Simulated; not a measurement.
Structures of MgAl2C2: which is lowest?

Plane-wave DFT with scalar-relativistic PAW potentials, cutoff 420 eV, Γ-centred meshes chosen by cell and gap, Gaussian smearing with energies taken to zero width. Every cell was relaxed (cell and atoms) in a run of its own, within the symmetry of its start. Functional: PBE.

Relaxed structures (starts from databases or built by putting these elements on another compound's sites):
A. I4/mmm, 5 atoms in the computed cell, a = 3.532 Å, c = 10.385 Å; sites (symmetry × multiplicity) Mg 4/mmm × 2, Al -4m2 × 4, C 4mm × 4; start: built
B. P-3m1, 5 atoms in the computed cell, a = 3.392 Å, c = 5.825 Å; sites (symmetry × multiplicity) Mg -3m. × 1, Al 3m. × 2, C 3m. × 2; start: database

Question: Rank them by energy. Could pressure change the order?

Answer:
| structure | group | E − E(lowest) (meV/atom) | V (Å³/atom) | gap on mesh (eV) |
| --- | --- | --- | --- | --- |
| B | P-3m1 | 0.0 | 11.60 | 1.75 |
| A | I4/mmm | 497 | 12.96 | 0.00 |

B is lowest, 497 meV/atom under A. The lowest is also the densest of these, so pressure wouldn't bring one of the others in at first order. Other structures may lie lower than all of these, and vibrations aren't counted.

Time and hardware: of two timed runs behind this (PBE cell relaxation; inputs of 5 atoms), the shorter needed 6 s of wall time and the longer 66 s, on 1 to 4 threads of Arm Neoverse V1. The hosts were shared with other jobs. The program was a development build.
